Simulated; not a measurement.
Runs of the program on TiSi2. The structure is orthorhombic, space group Fddd (No. 70). Conventional cell: a = 4.779 Å, b = 8.235 Å, c = 8.526 Å, α = 90.00°, β = 90.00°, γ = 90.00°. Ti (site symmetry 222) has 10 Si at 2.55 to 2.78 Å as nearest neighbours. Si (site symmetry 2) is surrounded by 5 Si at 2.52 to 2.79 Å and 5 Ti at 2.55 to 2.78 Å. The cell is a database's computed one.

| task | level | cell | target pressure (GPa) | points for each segment of the path | gap on the mesh (eV) | pressure (GPa) | relaxed volume (Å³/atom) | largest force (eV/Å) |
| --- | --- | --- | --- | --- | --- | --- | --- | --- |
| relaxation of cell and atoms | LDA | relaxed to 10 GPa | 10 | - | none | 10.0 | - | - |
| relaxation of cell and atoms | PBE | relaxed | - | - | none | 0.0 | 14.17 | - |
| relaxation of cell and atoms | PBEsol | relaxed | - | - | none | 0.0 | (a) | 0.01 |
| relaxation of cell and atoms | LDA | relaxed | - | - | none | 0.0 | (b) | - |
| band structure | PBE | as given | - | 14 | none | 2.1 | - | 0.03 |
| relaxation of cell and atoms | LDA | relaxed to 20 GPa | 20 | - | none | 20.0 | - | - |
| relaxation of cell and atoms | LDA | relaxed to 30 GPa | 30 | - | none | 30.0 | - | - |

Alike in all rows: potentials or basis built-in PAW; no spin polarisation; k mesh 5 × 5 × 5; cutoff (eV) 420; smearing fermi-dirac 0.05 eV.

**Question.** Estimate the missing entries.

**Answer.** (a) 13.78; (b) 13.49.

Caveats: the plane-wave basis is chosen anew once the cell has moved, so the energies of steps on either side of that aren't comparable (some runs); the PAW data sets come from PBE, with cores solved anew for the run's functional, which leaves a small shift of forces and pressure (some runs); the volume moved by over 15 % (some runs).

A gap of «none» marks a metal or a gap under the smearing width.

Wall times with 6 atoms in the input: PBE band structure, 6.6 s; PBEsol cell relaxation, 10 s; LDA cell relaxation (4 runs), 11 to 17 s each; PBE cell relaxation, 12 s. They ran on 2 threads of Arm Neoverse V2. Launch command: `dft run input.yaml --threads 2 --pin off --max-ram 5632MiB --backend cpu --events-out ev --progress --plain --runs-dir out`. This isn't a like-for-like benchmark. The hosts were shared, so the times are rough. The program was a development build.
